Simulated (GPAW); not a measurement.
Input of a GPAW 26.7.0 run:

Contents of run.py:

```python
from ase import Atoms
from ase.dft.bandgap import bandgap
from ase.io import write
from ase.units import GPa
from gpaw import GPAW, PW

atoms = Atoms(['Se', 'Mg'],
              cell=[[0.0, 2.7255, 2.7255],
                    [2.7255, 0.0, 2.7255],
                    [2.7255, 2.7255, 0.0]],
              scaled_positions=[[0.5, 0.5, 0.5],
                                [0.0, 0.0, 0.0]],
              pbc=True)

calc = GPAW(mode=PW(800),
            xc='LDA',
            kpts={'size': (8, 8, 8), 'gamma': True},
            occupations={'name': 'fermi-dirac', 'width': 0.05},
            nbands=16,
            convergence={'density': 1e-05, 'energy': 1e-05},
            maxiter=150,
            txt='gpaw.txt')
atoms.calc = calc
energy = atoms.get_potential_energy()
forces = atoms.get_forces()
stress = atoms.get_stress()
calc.write('gs.gpw')
write('result.traj', atoms)
print(f'Energy: {energy:.6f} eV')
print('Forces (eV/A):')
print(forces.round(4))
print('Stress (GPa):', (stress / GPa).round(3))
print('Fermi level:', round(calc.get_fermi_level(), 4), 'eV')
print(f'Gap: {bandgap(calc)[0]:.4f} eV, direct: {bandgap(calc, direct=True)[0]:.4f} eV')

path = atoms.cell.bandpath('GXWKGLUWLK,UX', npoints=60, eps=1e-4)
bs_calc = calc.fixed_density(kpts=path, symmetry='off', nbands=27,
                             convergence={'bands': 'CBM+6.0', 'eigenstates': 1e-6}, txt='bands.txt')
bs = bs_calc.band_structure()
bs.write('bs.json')
print(f'Gap on the path: {bandgap(bs_calc)[0]:.4f} eV')
```

Potentials or basis: the program's PAW data sets (release 1.2.1) made for this functional, pw.

Launch:

```sh
$ OMP_NUM_THREADS=1 python run.py
```

Q: Estimate the band gap on the k mesh.

A: 1.66 eV, indirect (least direct gap 2.39 eV).

Q: What does it give for the band gap along the path?

A: 1.66 eV, indirect (least direct gap 2.39 eV).

Q: What does it give for the pressure?

A: -2.1 GPa.

Levels at the corners of the path, in eV from the valence-band top:
| point | band 6 | band 7 | band 8 | band 9 | band 10 | band 11 |
| --- | --- | --- | --- | --- | --- | --- |
| Γ | 0.00 | 0.00 | 0.00 | 2.39 | 7.39 | 7.39 |
| X | -4.28 | -1.79 | -1.79 | 1.66 | 3.91 | 11.59 |
| W | -3.33 | -3.33 | -2.59 | 4.44 | 6.86 | 7.52 |
| K | -3.79 | -3.36 | -1.44 | 2.92 | 6.22 | 8.85 |
| Γ | 0.00 | 0.00 | 0.00 | 2.39 | 7.39 | 7.39 |
| L | -4.98 | -0.58 | -0.58 | 3.71 | 6.02 | 6.02 |
| U | -3.79 | -3.36 | -1.44 | 2.92 | 6.22 | 8.85 |
| W | -3.33 | -3.33 | -2.59 | 4.44 | 6.86 | 7.52 |
| L | -4.98 | -0.58 | -0.58 | 3.71 | 6.02 | 6.02 |
| K | -3.79 | -3.36 | -1.44 | 2.92 | 6.22 | 8.85 |
| U | -3.79 | -3.36 | -1.44 | 2.92 | 6.22 | 8.85 |
| X | -4.28 | -1.79 | -1.79 | 1.66 | 3.91 | 11.59 |

The LDA band structure behind this (2 atoms in its input) took 32 s of wall time on one thread of Intel Xeon 6975P-C (Granite Rapids). The host was shared with other jobs, which can slow a run.
